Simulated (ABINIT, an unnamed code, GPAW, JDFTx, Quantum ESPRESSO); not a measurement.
How the equilibrium volume moves from PBEsol to LDA

Computed equilibrium volume (Å³/atom) at each level. Volumes are each level's own minimum, from an equation of state or a relaxation of the cell. Space groups are those of the starting cells. Not every cell is the stable form of its formula. Spin polarisation and spin-orbit coupling are off unless named.

- PBEsol: ABINIT (PseudoDojo NC SR PBEsol v0.4.1 standard) for Li3ClO, YS, CaSi, TlBi2, BiTeBr; ABINIT (PseudoDojo NC SR PBEsol v0.4 stringent) for ZrH2; JDFTx (PseudoDojo-SR-PBEsol-0.4.1-standard with smoothed tails) for HgF2; GPAW (PAW data sets generated for this functional) for Pt3Ag; Quantum ESPRESSO (GBRV 1.5 PBEsol) for ScGa3; the unnamed code (all-electron LAPW, scalar-relativistic) for YHg; cutoffs 600 to 1143 eV for plane waves; k meshes of 80 to 512 points
- LDA: ABINIT (PseudoDojo NC SR LDA v0.4.1 standard) for ZrH2, Li3ClO, YS; ABINIT (JTH PAW LDA v2.0) for CaSi, TlBi2, BiTeBr; JDFTx (PseudoDojo-SR-LDA-0.4.1-standard with smoothed tails) for HgF2; GPAW (the program's PAW data sets (release 1.2.1) made for this functional) for Pt3Ag; Quantum ESPRESSO (JTH 2.0 LDA) for ScGa3; the unnamed code (all-electron LAPW, scalar-relativistic) for YHg; cutoffs 490 to 1143 eV for plane waves; k meshes of 80 to 512 points

| crystal | PBEsol | LDA |
| --- | --- | --- |
| ZrH2 (Fm-3m) | 9.011 | 8.856 |
| Li3ClO (Pm-3m) | 11.304 | 10.709 |
| HgF2 (Fm-3m) | 14.114 | 13.471 |
| Pt3Ag (Pm-3m) | 15.280 | 14.916 |
| ScGa3 (Pm-3m) | 16.571 | 15.935 |
| YS (Fm-3m) | 20.331 | 19.865 |
| CaSi (Cmcm, 4 atoms) | 22.978 | 22.234 |
| YHg (Pm-3m) | 24.622 | 23.811 |
| TlBi2 (P6/mmm, 3 atoms) | 30.882 | 29.910 |
| BiTeBr (P3m1, 3 atoms) | 34.424 | 32.545 |

How do the values move from PBEsol?

LDA lies below PBEsol in 10 of 10 crystals, with a median shift of -3.3 % (-5.5 % for BiTeBr to -1.7 % for ZrH2). The figures use the values as printed. Spin-orbit coupling, where left out, moves volumes and moduli of the heaviest elements a little. Meshes of this size aren't converged for the metals. LDA stands for any of its common fits to the electron gas. Columns can differ in potentials, cutoffs, meshes, task and smearing within a row, which adds scatter of its own. Where several set-ups ran one level, the entry is one near their median; a run lay far from it for HgF2.

Cost: PBEsol cell relaxation in the unnamed code (2 atoms), 18 s on one thread. Time covers all that its run computed. The hosts were shared, and the unnamed code was a development build. Quantum ESPRESSO was version 7.5.
